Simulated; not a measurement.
Runs of the program on SiC (Moissanite 3C). It takes space group F-43m (No. 216, cubic). The conventional cell has a = 4.358 Å, b = 4.358 Å, c = 4.358 Å, α = 90.00°, β = 90.00°, γ = 90.00°. Si (site symmetry -43m) has 4 C at 1.89 Å as nearest neighbours. Around C (site symmetry -43m) lie 4 Si at 1.89 Å.

```tsv
task	level	potentials or basis	spin	cell	k mesh	cutoff (eV)	points for each segment of the path	mesh quality	gap on the mesh (eV)	pressure (GPa)	V0 of scaled cells (Å³/atom)	B0 (GPa)
band structure	PBE	JTH PAW	off	as given	10 × 10 × 10	780	14	not flagged	1.36	(a)	-	-
single point	PBE	built-in PAW	off	as given	10 × 10 × 10	800	-	not flagged	1.36	3.3	-	-
equation of state	RPBE+D4	built-in PAW	off	as given	10 × 10 × 10	420	-	not flagged	-	-	(c)	223
single point	CAM-B3LYP+D4	JTH PAW	collinear, program default start	as given	7 × 7 × 7	780	-	not flagged	5.64	-	-	-
relaxation of cell and atoms	PBE+D4	built-in PAW	off	relaxed	10 × 10 × 10	420	-	not flagged	1.36	0.0	-	-
equation of state	PBE	built-in PAW	off	as given	10 × 10 × 10	420	-	not flagged	-	-	10.50	212
band structure	r2SCAN0	built-in PAW	off	as given	6 × 6 × 6	500	4	not flagged	(b)	-	-	-
```

Alike in all rows: smearing fermi-dirac 0.05 eV.

Problem. Estimate the missing entries.

Solution. (a) 2.7; (b) 3.17; (c) 10.18.

Caveats: the potentials were made for another functional, which shifts forces and pressure (some runs); the PAW data sets come from PBE, with cores solved anew for the run's functional, which leaves a small shift of forces and pressure (some runs); odd divisions of the mesh miss points on the zone boundary, where band edges often lie, so the gap on the mesh can be too wide (some runs); the plane-wave basis is chosen anew once the cell has moved, so the energies of steps on either side of that aren't comparable (some runs).

A k mesh can miss the band edges.

Not every run made on this cell is shown here.

Wall-clock times with 2 atoms in the input: PBE single point, 0.86 s on 2 threads; PBE band structure, 3.7 s on 2 threads; PBE+D4 cell relaxation, 4.8 s on 2 threads; PBE equation of state, 6.7 s on one thread; RPBE+D4 equation of state, 7.4 s on 2 threads; CAM-B3LYP+D4 single point, 67 s on one thread; r2SCAN0 band structure, 1.7 min on one thread. They ran on various Arm Neoverse and Intel Xeon processors. Each time covers all that its run computed. The hosts were shared with other jobs. The program was a development build.
